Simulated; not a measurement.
## CaHCl: the effect of functional

CaHCl:

```
CELL_PARAMETERS angstrom
3.85100 0.00000 0.00000
0.00000 3.85100 0.00000
0.00000 0.00000 6.86100
ATOMIC_POSITIONS crystal
Ca 0.50000 0.00000 0.85400
Ca 0.00000 0.50000 0.14600
Cl 0.50000 0.00000 0.30500
Cl 0.00000 0.50000 0.69500
H 0.50000 0.50000 0.00000
H 0.00000 0.00000 0.00000
```

Alike in all runs:

```yaml
Program: an electronic-structure code
Task: band structure
Potentials_or_basis: all-electron LAPW, scalar-relativistic
Basis_error_allowed: 0.002 eV/atom
k_mesh: 7 × 7 × 4
Occupations: fermi-dirac, width 0.05 eV
Spin: no spin polarisation
```

```tsv
functional	cutoff	gap on the mesh (eV)	pressure (GPa)	largest force (eV/Å)
PBEsol	185 eV (chosen from the basis error)	4.19	1.6	1.11
LDA	184 eV (chosen from the basis error)	?	?	?
r2SCAN	186 eV (chosen from the basis error)	4.87	3.2	1.21
```

**Question.** What does the run with functional LDA give?

**Answer.** gap on the mesh 4.07 eV; pressure -0.7 GPa; largest force 1.06 eV/Å.

Caveats: forces of over 1 eV/Å show positions far from the minimum, so gaps and moduli don't describe the material at rest.

Wall times with 6 atoms in the input: LDA band structure, 13 s; PBEsol band structure, 14 s; r2SCAN band structure, 16 s. They ran on 4 threads of Intel Xeon at 2.5 GHz (Skylake/Cascade Lake). This isn't a like-for-like benchmark. The hosts were shared, and the program was a development build.
